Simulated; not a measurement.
# TaC: relaxation of cell and atoms with PBE+D4

Crystal: TaC.

```
CELL_PARAMETERS angstrom
0.00000 2.22300 2.22300
2.22300 0.00000 2.22300
2.22300 2.22300 0.00000
ATOMIC_POSITIONS crystal
Ta 0.00000 0.00000 0.00000
C 0.50000 0.50000 0.50000
```

- Program: an electronic-structure code
- Task: relaxation of cell and atoms
- Functional: PBE
- Dispersion: D4
- Potentials or basis: all-electron LAPW, scalar-relativistic
- Basis error allowed: 0.001 eV/atom
- k mesh: 10 × 10 × 10
- Occupations: fermi-dirac, width 0.05 eV
- Spin: no spin polarisation

* Relaxed volume: 11.06 Å³/atom
* Relaxed cell: a = 3.151 Å, b = 3.151 Å, c = 3.151 Å, α = 60.00°, β = 60.00°, γ = 60.00°
* Space group after relaxing (to 0.05 Å): Fm-3m (No. 225)
* Energy gained by relaxing: 0.5 meV/atom
* Ionic steps: 4
* Pressure after relaxing: 0.0 GPa

Step by step:
```
step  energy change (eV)  largest force (eV/Å)  volume (Å³)
   1              0.0000                0.0000        21.97
   2             -0.0007                0.0000        22.19
   3             -0.0010                0.0000        22.11
   4             -0.0010                0.0000        22.11
```

Final structure:
```yaml
crystal:
  lattice:
    - [0.00000, 2.22784, 2.22784]
    - [2.22784, 0.00000, 2.22784]
    - [2.22784, 2.22784, 0.00000]
  atoms:
    - { symbol: Ta, position: [0.00000, 0.00000, 0.00000] }
    - { symbol: C, position: [0.50000, 0.50000, 0.50000] }
```

Run time: 21 s on 1 thread of Intel(R) Xeon(R) Platinum 8488C (Sapphire Rapids), with other jobs on the host, peak memory 0.39 GiB.

Spin-orbit coupling is left out, which matters for the levels of Ta. Zero-point motion and thermal expansion aren't in these numbers.
